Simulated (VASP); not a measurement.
A run of VASP 6.6.1 is set up as follows.

Contents of POSCAR:

```
Fe
1.0
    2.4153734936      0.0000000000      0.0000000000
    1.2012560615      2.3586740141      0.0000000000
    0.0072576999     -0.0001609533      4.2730867543
Fe
2
Direct
    0.8630046300      0.7705153400      0.7500009000
    0.1369953700      0.2294846600      0.2499990900
```

File INCAR.step1:

```
SYSTEM = Fe
ALGO     = Normal         ! electronic algorithm
EDIFF    = 1E-4           ! SCF threshold, eV
ENCUT    = 520            ! plane-wave cutoff, eV
GGA      = PE             ! functional
ISMEAR   = 0              ! smearing method
ISPIN    = 2              ! spin polarisation
LASPH    = .TRUE.         ! aspherical terms in the spheres
LCHARG   = .FALSE.        ! write CHGCAR
LMAXMIX  = 4              ! l up to which the mixer works
LREAL    = .FALSE.        ! projectors in reciprocal space
LWAVE    = .TRUE.         ! write WAVECAR
MAGMOM   = 4 4            ! initial moments
NBANDS   = 19             ! bands
NELM     = 150            ! most SCF steps
PREC     = Accurate       ! precision mode
SIGMA    = 0.1            ! smearing width, eV
```

INCAR.step2

```
SYSTEM = Fe
ALGO     = Normal         ! electronic algorithm
EDIFF    = 1E-6           ! SCF threshold, eV
ENCUT    = 520            ! plane-wave cutoff, eV
ISIF     = 2              ! what is computed and relaxed
ISMEAR   = 0              ! smearing method
ISPIN    = 2              ! spin polarisation
ISTART   = 1            
LASPH    = .TRUE.         ! aspherical terms in the spheres
LCHARG   = .FALSE.        ! write CHGCAR
LMAXMIX  = 4              ! l up to which the mixer works
LMIXTAU  = .TRUE.       
LORBIT   = 11             ! projections on sites
LREAL    = .FALSE.        ! projectors in reciprocal space
LWAVE    = .FALSE.        ! write WAVECAR
MAGMOM   = 4 4            ! initial moments
METAGGA  = R2SCAN         ! meta-GGA
NBANDS   = 19             ! bands
NELM     = 150            ! most SCF steps
PREC     = Accurate       ! precision mode
SIGMA    = 0.1            ! smearing width, eV
```

Contents of KPOINTS:

```
k-points
0
G
  8 8 4
  0 0 0
```

Potentials or basis: VASP PAW PBE potentials, release 64 (Fe).

The run is started by

```bash
$ cat potpaw_PBE.64/Fe/POTCAR > POTCAR
$ cp INCAR.step1 INCAR
$ mpirun -np 1 vasp_std > vasp.out
$ cp INCAR.step2 INCAR
$ mpirun -np 1 vasp_std > vasp.out
```

Question: Estimate the pressure.

Answer: -1.5 GPa.

Question: What does it give for the site moments?

Answer: Fe +2.81 μB.

Question: Estimate the band gap on the k mesh.

Answer: None (metal or under the smearing width).

Question: Predict the net moment.

Answer: 5.51 μB per cell.

Forces on the atoms (eV/Å):
```
Fe  -0.022 -0.021  0.000
Fe   0.022  0.021  0.000
```

Caveat: the k mesh is coarse (spacing up to 0.37 Å⁻¹), so the values aren't converged; the PAW data sets were made with another functional, which shifts forces and pressure a little.

Cost: the r2SCAN single point behind this (2 atoms in its input) took 3.6 min (wall time) on one MPI rank of Intel Xeon Platinum 8488C (Sapphire Rapids). The host was shared, so the time is rough.
